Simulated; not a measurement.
The system is Co3Mo.

```xyz
8
Lattice="5.1245 0.0000 0.0000 -2.5623 4.4379 0.0000 0.0000 0.0000 4.1125" Properties=species:S:1:pos:R:3 pbc="T T T"
Mo    2.5623    1.4793    3.0844
Mo    0.0000    2.9586    1.0281
Co    1.3116    3.7159    3.0844
Co    3.8739    0.7221    1.0281
Co    0.0000    1.4441    3.0844
Co    1.2506    0.7221    1.0281
Co   -1.3116    3.7159    3.0844
Co    2.5622    2.9938    1.0281
```

* Program: an electronic-structure code
* Task: relaxation of cell and atoms
* Functional: r2SCAN
* Potentials or basis: built-in PAW
* Cutoff: 500 eV (not typed: the program's choice for these potentials)
* k mesh: 6 × 6 × 7
* Occupations: fermi-dirac, width 0.05 eV
* Spin: collinear spin, ferromagnetic start
* Starting moments: [1.0, 1.0, 2.0, 2.0, 2.0, 2.0, 2.0, 2.0] μB

At the start: volume 11.69 Å³/atom.

Q: How do energy, volume and symmetry change on relaxing?

A: It ends after 6 steps and the volume is 11.33 Å³/atom (-3.1 %); space group P6_3/mmc (No. 194, to 0.05 Å); moment 3.78 μB per cell.

The path:
```tsv
step	energy change (eV)	largest force (eV/Å)	volume (Å³)
1	0.0000	0.0836	93.53
2	-0.0872	0.0542	90.97
3	-0.0889	0.0342	90.69
4	-0.0892	0.0065	90.67
5	-0.0892	0.0000	90.67
6	-0.0873	0.0001	90.67
```

Final structure:
```yaml
crystal:
  lattice:
    - [5.04698, 0.00000, 0.00000]
    - [-2.52349, 4.37082, 0.00000]
    - [0.00000, 0.00000, 4.11007]
  atoms:
    - { symbol: Mo, position: [0.66667, 0.33333, 0.75000] }
    - { symbol: Mo, position: [0.33333, 0.66667, 0.25000] }
    - { symbol: Co, position: [0.67399, 0.83699, 0.75000] }
    - { symbol: Co, position: [0.83699, 0.16301, 0.25000] }
    - { symbol: Co, position: [0.16301, 0.32601, 0.75000] }
    - { symbol: Co, position: [0.32601, 0.16301, 0.25000] }
    - { symbol: Co, position: [0.16301, 0.83699, 0.75000] }
    - { symbol: Co, position: [0.83699, 0.67399, 0.25000] }
```

Caveat: the magnetic or orbital state may not be the lowest; the plane-wave basis is chosen anew once the cell has moved, so the energies of steps on either side of that aren't comparable; the PAW data sets come from PBE, with cores solved anew for the run's functional, which leaves a small shift of forces and pressure; the starting moments weren't kept.

Cost: the r2SCAN cell relaxation behind this (8 atoms in its input) took 6.6 min (wall time) on 4 threads of Intel Xeon at 2.5 GHz (Skylake/Cascade Lake), with a peak memory of 1.1 GiB. The command was `dft run input.yaml --threads 4 --pin off --max-ram 11264MiB --backend cpu --events-out ev --progress --plain --runs-dir out`. The host was shared, so the time is rough. The program was a development build.
